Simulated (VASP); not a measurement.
**Cu2O (Cuprite): relaxation of cell and atoms with PBEsol+rVV10**

The system is Cu2O (Cuprite).

```
CELL_PARAMETERS angstrom
4.26000 0.00000 0.00000
0.00000 4.26000 0.00000
0.00000 0.00000 4.26000
ATOMIC_POSITIONS crystal
Cu 0.75000 0.25000 0.75000
Cu 0.75000 0.75000 0.25000
Cu 0.25000 0.75000 0.75000
Cu 0.25000 0.25000 0.25000
O 0.50000 0.50000 0.50000
O 0.00000 0.00000 0.00000
```

```json
{"Program": "VASP 6.6.1", "Task": "relaxation of cell and atoms", "Functional": "PBEsol", "Dispersion": "rVV10", "Potentials or basis": "VASP PAW PBE potentials, release 64 (Cu, O)", "Cutoff": "600 eV", "k mesh": "6 × 6 × 6", "Occupations": "fermi-dirac, width 0.05 eV", "Spin": "no spin polarisation", "Further INCAR settings": "ALGO = Normal; EDIFF = 1e-06; IBRION = 2; EDIFFG = -0.02; NSW = 60; ISIF = 3"}
```

The relaxed volume is 12.56 Å³/atom, the relaxed cell is a = 4.224 Å, b = 4.224 Å, c = 4.224 Å, α = 90.00°, β = 90.00°, γ = 90.00° and the space group after relaxing (to 0.05 Å) is Pn-3m (No. 224). The energy gained by relaxing is 3.3 meV/atom. The ionic steps are 3 and the pressure after relaxing is 0.0 GPa. The band gap on the k mesh is 0.56 eV, direct.

Step by step:
| step | energy change (eV) | largest force (eV/Å) | pressure (GPa) | volume (Å³) |
| --- | --- | --- | --- | --- |
| 1 | 0.0000 | 0.0000 | -3.16 | 77.31 |
| 2 | -0.0155 | 0.0000 | 1.46 | 74.50 |
| 3 | -0.0196 | 0.0000 | -0.01 | 75.36 |

Final structure:
```
Cu O
1.0
     4.22388    0.00000    0.00000
     0.00000    4.22388    0.00000
     0.00000    0.00000    4.22388
Cu O
4 2
Direct
  0.75000 0.25000 0.75000
  0.75000 0.75000 0.25000
  0.25000 0.75000 0.75000
  0.25000 0.25000 0.25000
  0.50000 0.50000 0.50000
  0.00000 0.00000 0.00000
```

Levels at points of the mesh, in eV from the valence-band top:
```csv
k point,band 26,band 27,band 28,band 29,band 30,band 31
"(0.00, 0.00, 0.00)",0.00,0.00,0.00,0.56,1.08,1.08
"(0.50, 0.00, 0.00)",-1.24,-0.42,-0.42,2.29,2.29,4.16
"(0.50, 0.50, 0.00)",-1.25,-0.69,-0.69,1.87,1.87,3.87
"(0.50, 0.50, 0.50)",-0.59,-0.59,-0.59,2.35,2.35,2.35
```

Run time: 5 min on 1 thread of Intel(R) Xeon(R) Platinum 8488C (Sapphire Rapids), on a shared host, peak memory 0.4 GiB.

Caveat: the PAW data sets were made with another functional, which shifts forces and pressure a little. A k mesh can miss the band edges.
